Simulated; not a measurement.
# LaS: changes ranked by their effect on the pressure

```xyz
2
Lattice="0.0000 2.9416 2.9416 2.9416 0.0000 2.9416 2.9416 2.9416 0.0000" Properties=species:S:1:pos:R:3 pbc="T T T"
La    0.0000    0.0000    0.0000
S     2.9416    2.9416    2.9416
```

Atom numbers follow the list: La1, S2.

The cell is the one relaxed in the Materials Project (mp-2350), not relaxed further here; entries there can be hypothetical.

Computed with DFT, r2SCAN, all-electron LAPW, scalar-relativistic.

Numerical set-up: a Γ-centred 11×11×11 k mesh, Fermi–Dirac smearing of 0.05 eV, basis error target 0.5 meV/atom, no spin polarisation.

Spin–orbit coupling is off unless a change turns it on.

In this reference run the pressure is 0.3 GPa (positive in compression). Each change below is made alone, on the same k mesh, with fractional coordinates held unless an atom is moved; x, y and z are the Cartesian axes.

(1) One change shifts the pressure by -3.5 GPa. Which?
A. functional pbe
B. volume scaled by 1.02
C. volume scaled by 0.98
D. functional lda
E. functional pbesol
F. no relativity

Answers

(1) E. The others give: functional pbe, -0.3 GPa; no relativity, +2.4 GPa; volume scaled by 1.02, -1.6 GPa; volume scaled by 0.98, +1.8 GPa; functional lda, -5.2 GPa.

Timing: 7 timed runs behind this (inputs of 2 atoms) took 12 to 26 s of wall time each (median 19 s), on one thread (processor not recorded). The program was a development build.
